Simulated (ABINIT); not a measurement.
Crystal: HgS.

```
Hg S
1.0
     0.00000    2.92585    2.92585
     2.92585    0.00000    2.92585
     2.92585    2.92585    0.00000
Hg S
1 1
Direct
  0.00000 0.00000 0.00000
  0.75000 0.75000 0.75000
```

Measurements of this composition are mostly on another form, of space group No. 152.

Base run:

- Program: ABINIT 10.8.3 (patched build)
- Functional: PBEsol
- Potentials or basis: PseudoDojo NC SR PBEsol v0.4.1 standard
- Cutoff: 789 eV
- k mesh: 6 × 6 × 6
- Occupations: fermi-dirac, width 0.05 eV
- Spin: no spin polarisation

Its results: band gap on the k mesh none (metal or under the smearing width); pressure 0.4 GPa.

**Question.** After a change of settings the same cell gave: band gap on the k mesh none (metal or under the smearing width); pressure 1.1 GPa. Which change was it?
A. potentials or basis from PseudoDojo NC SR PBEsol v0.4.1 standard to JTH PAW PBE v2.0; cutoff from 789 eV to 435 eV; valence electrons from 26 to 18
B. functional from PBEsol to PBE; potentials or basis from PseudoDojo NC SR PBEsol v0.4.1 standard to PseudoDojo NC SR PBE v0.4.1 standard; cutoff from 789 eV to 898 eV
C. functional from PBEsol to PBE; potentials or basis from PseudoDojo NC SR PBEsol v0.4.1 standard to PseudoDojo NC SR PBE v0.5 stringent; cutoff from 789 eV to 1034 eV

**Answer.** A.

Caveats: the PAW data sets were made with another functional, which shifts forces and pressure a little (some runs).

Timing: 7 timed runs behind this (inputs of 2 atoms) needed 8.2 to 36 s of wall time each (median 20 s), on 1 to 4 threads or MPI ranks of various Arm Neoverse and Intel Xeon processors. Among them: PBE single point (3 runs), 11 to 36 s each on 1 to 4 threads or MPI ranks; PBEsol single point (2 runs), 20 to 25 s each on one thread. This isn't a like-for-like benchmark. The hosts were shared, so the times are rough.
